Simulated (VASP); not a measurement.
# TaSe2 (P-3m1) in VASP: further runs

The runs below take TaSe2 through relaxation of cell and atoms, with rev-vdW-DF2, optB86b-vdW.

All numbers are computed with VASP 6.6.1; they aren't measurements. Logs are shortened: lines on timing, memory, paths and dates and some standing lists are left out, and cuts for length are marked.

### Step 1. The crystal as given

Symmetry: P-3m1, No. 164, trigonal system. The conventional cell has a = 3.470 Å, b = 3.470 Å, c = 6.268 Å, α = 90.00°, β = 90.00°, γ = 120.00°. Around Ta (site symmetry -3m) lie 6 Se at 2.61 Å. Se (site symmetry 3m) is surrounded by 3 Ta at 2.61 Å.

The cell is a database's computed one.

### Step 2. Relaxation of cell and atoms, rev-vdW-DF2

INCAR reads:

```
PREC = Accurate
ENCUT = 600
EDIFF = 1E-7
ISMEAR = 1
SIGMA = 0.1
LREAL = F
LASPH = T
NELM = 80
ALGO = Normal
ISIF = 3
LWAVE = F
LCHARG = F
GGA = MK
LUSE_VDW = T
AGGAC = 0.0
PARAM1 = 0.1234
PARAM2 = 0.711357
ZAB_VDW = -1.8867
IBRION = 2
NSW = 90
EDIFFG = -0.005
```

KPOINTS reads:

```
Automatic mesh
0
Gamma
  12 12 6
```

POSCAR reads:

```
TaSe2                                   
1.0
    3.4704567029      0.0000000000      0.0000000000
   -1.7352283515      3.0055036674     -0.0000000000
    0.0000000000     -0.0000000000      6.2680943565
  Ta              Se            
     1     2
Direct
     0.0000000000000000    0.0000000000000000    0.0000000000000000
     0.6666666699999979    0.3333333300000021    0.7341339926600512
     0.3333333300000021    0.6666666699999979    0.2658660073399490
```

Potentials or basis: VASP PAW PBE potentials, release 64 (Ta_pv, Se).

The run is started by

```sh
cat potpaw_PBE.64/Ta_pv/POTCAR potpaw_PBE.64/Se/POTCAR > POTCAR
mpirun -np 1 vasp_std > vasp.out
```

OUTCAR:

```text
PREC = Accurate
   ENCUT = 600
   EDIFF = 1E-7
   ISMEAR = 1
   LREAL = F
   LASPH = T
   NELM = 80
   ISIF = 3
   GGA = MK
   IBRION = 2
   NSW = 90
   EDIFFG = -0.005

 ion  position               nearest neighbor table
   1  0.000  0.000  0.000-   2 2.61   3 2.61   3 2.61   2 2.61   2 2.61   3 2.61
   2  0.667  0.333  0.734-   1 2.61   1 2.61   1 2.61
   3  0.333  0.667  0.266-   1 2.61   1 2.61   1 2.61

  LATTYP: Found a hexagonal cell.
 ALAT       =     3.4704567029
 C/A-ratio  =     1.8061295366

  Lattice vectors:

 A1 = (   3.4704567029,   0.0000000000,   0.0000000000)
 A2 = (  -1.7352283515,   3.0055036674,   0.0000000000)
 A3 = (   0.0000000000,   0.0000000000,   6.2680943565)

Analysis of symmetry for initial positions (statically):
=====================================================================
 Subroutine PRICEL returns:
 Original cell was already a primitive cell.

 Routine SETGRP: Setting up the symmetry group for a
 hexagonal supercell.

 Subroutine GETGRP returns: Found 12 space group operations
 (whereof 12 operations were pure point group operations)
 out of a pool of 24 trial point group operations.

The static configuration has the point symmetry D_3d.

Analysis of symmetry for dynamics (positions and initial velocities):
=====================================================================
 Subroutine PRICEL returns:
 Original cell was already a primitive cell.

 Routine SETGRP: Setting up the symmetry group for a
 hexagonal supercell.

 Subroutine GETGRP returns: Found 12 space group operations
 (whereof 12 operations were pure point group operations)
 out of a pool of 24 trial point group operations.

The dynamic configuration has the point symmetry D_3d.

 Subroutine INISYM returns: Found 12 space group operations
 (whereof 12 operations are pure point group operations),
 and found     1 'primitive' translations

----------------------------------------------------------------------------------------

                                     Primitive cell

  volume of cell :      65.3792

  direct lattice vectors                    reciprocal lattice vectors
     3.470456703  0.000000000  0.000000000     0.288146514  0.166361467  0.000000000
    -1.735228351  3.005503667  0.000000000     0.000000000  0.332722935  0.000000000
     0.000000000  0.000000000  6.268094356     0.000000000  0.000000000  0.159538122

  length of vectors
     3.470456703  3.470456703  6.268094356     0.332722935  0.332722935  0.159538122

  position of ions in fractional coordinates (direct lattice)
     0.000000000  0.000000000  0.000000000
     0.666666670  0.333333330  0.734133993
     0.333333330  0.666666670  0.265866007

  ion indices of the primitive-cell ions
   primitive index   ion index
                 1           1
                 2           2
                 3           3

----------------------------------------------------------------------------------------

 KPOINTS: Automatic mesh

Automatic generation of k-mesh.
 Grid dimensions read from file:
 generate k-points for:   12   12    6

 Generating k-lattice:

  Cartesian coordinates                     Fractional coordinates (reciprocal lattice)
     0.024012209  0.013863456  0.000000000     0.083333333  0.000000000  0.000000000
     0.000000000  0.027726911  0.000000000     0.000000000  0.083333333  0.000000000
     0.000000000  0.000000000  0.026589687     0.000000000  0.000000000  0.166666667

  Length of vectors
     0.027726911  0.027726911  0.026589687

  Shift w.r.t. Gamma in fractional coordinates (k-lattice)
     0.000000000  0.000000000  0.000000000

 Subroutine IBZKPT returns following result:
 ===========================================

 Found    100 irreducible k-points:

 Following reciprocal coordinates:
            Coordinates               Weight
  0.000000  0.000000  0.000000      1.000000
  0.083333 -0.000000  0.000000      6.000000
  0.166667 -0.000000  0.000000      6.000000
  0.250000  0.000000  0.000000      6.000000
  0.333333 -0.000000  0.000000      6.000000
  0.416667  0.000000  0.000000      6.000000
[... 16 lines left out ...]
  0.166667 -0.000000  0.166667      6.000000
  0.000000  0.166667  0.166667      6.000000
 [... further k-points ...]
   k-points           NKPTS =    100   k-points in BZ     NKDIM =    100   number of bands    NBANDS=     15
   number of dos      NEDOS =    301   number of ions     NIONS =      3
   total plane-waves  NPLWV =  39200
   dimension x,y,z NGX =    28 NGY =   28 NGZ =   50
   dimension x,y,z NGXF=    56 NGYF=   56 NGZF=  100
   ions per type =               1   2
   NGX,Y,Z   is equivalent  to a cutoff of  13.41, 13.41, 13.26 a.u.
   NGXF,Y,Z  is equivalent  to a cutoff of  26.83, 26.83, 26.52 a.u.
 SYSTEM =  unknown system
   PREC   = accura    normal or accurate (medium, high low for compatibility)
   ISTART =      0    job   : 0-new  1-cont  2-samecut
   ICHARG =      2    charge: 1-file 2-atom 10-const
   ISPIN  =      1    spin polarized calculation?
   LNONCOLLINEAR =      F non collinear calculations
   LSORBIT =      F    spin-orbit coupling
   LASPH  =      T    aspherical Exc in radial PAW
   ENCUT  =  600.0 eV  44.10 Ry    6.64 a.u.   6.93  6.93 12.52*2*pi/ulx,y,z
   NELM   =     80;   NELMIN=  2; NELMDL= -5     # of ELM steps
   EDIFF  = 0.1E-06   stopping-criterion for ELM
   LREAL  =      F    real-space projection
   EDIFFG = -.5E-02   stopping-criterion for IOM
   NSW    =     90    number of steps for IOM
   IBRION =      2    ionic relax: 0-MD 1-quasi-New 2-CG
   NFREE  =      1    steps in history (QN), initial steepest desc. (CG)
   ISIF   =      3    stress and relaxation
   ISYM   =      2    0-nonsym 1-usesym 2-fastsym
   POTIM  = 0.5000    time-step for ionic-motion
   TEBEG  =    0.0;   TEEND  =   0.0 temperature during run
   PSTRESS=    0.0 pullay stress
   NELECT =      23.0000    total number of electrons
   NUPDOWN=      -1.0000    fix difference up-down
   EMIN   =  10.00;   EMAX   =-10.00  energy-range for DOS
   EFERMI =   0.00;   METHOD = LEGACY
   ISMEAR =     1;   SIGMA  =   0.10  broadening in eV -4-tet -1-fermi 0-gaus
   EFERMI_NEDOS =   21; number of points for ismear=-14 and -15
   IALGO  =     38    algorithm
   IMIX   =      4    mixing-type and parameters
     AMIX     =   0.40;   BMIX     =  1.00
     AMIX_MAG =   1.60;   BMIX_MAG =  1.00
  volume/ion in A,a.u.               =      21.79       147.07
  Fermi-wavevector in a.u.,A,eV,Ry     =   1.155680  2.183919 18.171894  1.335597
  Thomas-Fermi vector in A             =   2.292307
   LORBIT       =      0    0 simple, 1 ext, 2 COOP (PROOUT), +10 PAW based schemes
   GGA     = MK    functional components
   LHFCALC =     F    Hartree Fock is set to
   AEXX    =    0.0000 exact exchange contribution
   IVDW_NL    =     1    kernel type
   BPARAM     = 6.3000
   IVDW    =     0    specifies the selected vdW correction
   LEPSILON=     F    determine dielectric tensor
   LRPA    =     F    only Hartree local field effects (RPA)
 conjugate gradient relaxation of ions
 non-spin polarized calculation
 Methfessel and Paxton  Order N= 1 SIGMA  =   0.10
  energy-cutoff  :      600.00
  volume of cell :       65.38
 maximum number of plane-waves:      2206
   NGX = 13   NGY = 13   NGZ = 25

--------------------------------------- Ionic step        1  -------------------------------------------

 number of electron      22.9999999 magnetization

 Free energy of the ion-electron system (eV)
  ---------------------------------------------------
  ext. energy  EPLUGINS =         0.00000000
  ---------------------------------------------------
  free energy    TOTEN  =       -16.17652751 eV

  energy without entropy =      -16.17589473  energy(sigma->0) =      -16.17631659

------------------------ aborting loop because EDIFF is reached ----------------------------------------

  FORCE on cell =-STRESS in cart. coord.  units (eV):
  Direction    XX          YY          ZZ          XY          YZ          ZX
  --------------------------------------------------------------------------------------
  -------------------------------------------------------------------------------------
  Total       -0.0249143     -0.0249143      0.0139766      0.0000000      0.0000000      0.0000000
  in kB       -0.6105473     -0.6105473      0.3425108      0.0000000      0.0000000      0.0000000
  external PRESSURE =      -0.2928613 kB  Pullay stress =       0.0000000 kB
[... 297 lines left out ...]
Total vdW correction in eV:      3.1046211

--------------------------------------- Ionic step        9  -------------------------------------------

 number of electron      22.9999999 magnetization

 Free energy of the ion-electron system (eV)
  ---------------------------------------------------
  ext. energy  EPLUGINS =         0.00000000
  ---------------------------------------------------
  free energy    TOTEN  =       -16.17656659 eV

  energy without entropy =      -16.17593713  energy(sigma->0) =      -16.17635677

 E-fermi :   4.6730     XC(G=0): -10.4523

 val. band max:        4.6711456245   @ k =   0.0000   0.1667   0.3333
 cond. band min:       4.6770275365   @ k =   0.4167   0.1667   0.3333
 fundamental gap:      0.0058819119
 Fermi energy:         4.6729657657

 k-point     1 :       0.0000    0.0000    0.0000
  band No.  band energies     occupation
      1     -30.6023      2.00000
      2     -30.6023      2.00000
      3     -30.5745      2.00000
      4     -10.1424      2.00000
      5      -8.6038      2.00000
      6      -2.0341      2.00000
      7       1.6302      2.00000
      8       1.6302      2.00000
      9       3.7732      2.00000
     10       4.4128      2.00146
     11       4.7203      0.28960
     12       4.7203      0.28960
     13       4.8970     -0.00683
     14       4.8970     -0.00683
     15       8.3397      0.00000
[... 397 lines left out ...]
 k-point    24 :       0.0000    0.1667    0.1667
  band No.  band energies     occupation
      1     -30.6508      2.00000
      2     -30.6136      2.00000
      3     -30.5648      2.00000
      4      -9.7349      2.00000
      5      -8.6114      2.00000
      6      -1.3709      2.00000
      7       0.9013      2.00000
      8       1.7336      2.00000
      9       2.0518      2.00000
     10       3.3569      2.00000
     11       3.6206      2.00000
     12       4.5147      2.04777
     13       5.8704     -0.00000
     14       5.9814     -0.00000
     15       7.9293      0.00000

 [... further k-points ...]
[... 5 lines left out ...]
  --------------------------------------------------------------------------------------
  -------------------------------------------------------------------------------------
  Total        0.0012348      0.0012348      0.0146401     -0.0000000     -0.0000000      0.0000000
  in kB        0.0302383      0.0302383      0.3585135     -0.0000000     -0.0000000      0.0000000
  external PRESSURE =       0.1396634 kB  Pullay stress =       0.0000000 kB
[... 18 lines left out ...]
  FREE ENERGIE OF THE ION-ELECTRON SYSTEM (eV)
  ---------------------------------------------------
  free  energy   TOTEN  =       -16.1765665861 eV

  energy  without entropy=      -16.1759371284  energy(sigma->0) =      -16.17635677

Total vdW correction in eV:      3.1048144

 reached required accuracy - stopping structural energy minimisation
```

Run time: 8.4 min. Hardware: 1 thread of Intel Xeon Platinum 8488C (Sapphire Rapids), shared host; peak memory 0.5 GiB.

Results:

```yaml
Free_energy: -16.1766 eV
Relaxed_volume: 21.81 Å³/atom
Relaxed_cell: a = 3.469 Å, b = 3.469 Å, c = 6.277 Å, α = 90.00°, β = 90.00°, γ = 120.00°
Space_group_after_relaxing_to_0.05_Å: P-3m1 (No. 164)
Energy_gained_by_relaxing: 0.0 meV/atom
Ionic_steps: 9
Pressure_after_relaxing: 0.0 GPa
Band_gap_on_the_k_mesh: none (metal or under the smearing width)
```

Final structure:
```xyz
3
Lattice="3.4693 0.0000 0.0000 -1.7347 3.0045 0.0000 0.0000 0.0000 6.2766" Properties=species:S:1:pos:R:3 pbc="T T T"
Ta    3.4693    0.0000    0.0000
Se    1.7347    1.0015    4.6098
Se    0.0000    2.0030    1.6667
```

Caveat: the PAW data sets were made with another functional, which shifts forces and pressure a little.

(Part 1 of 2 ends here.)
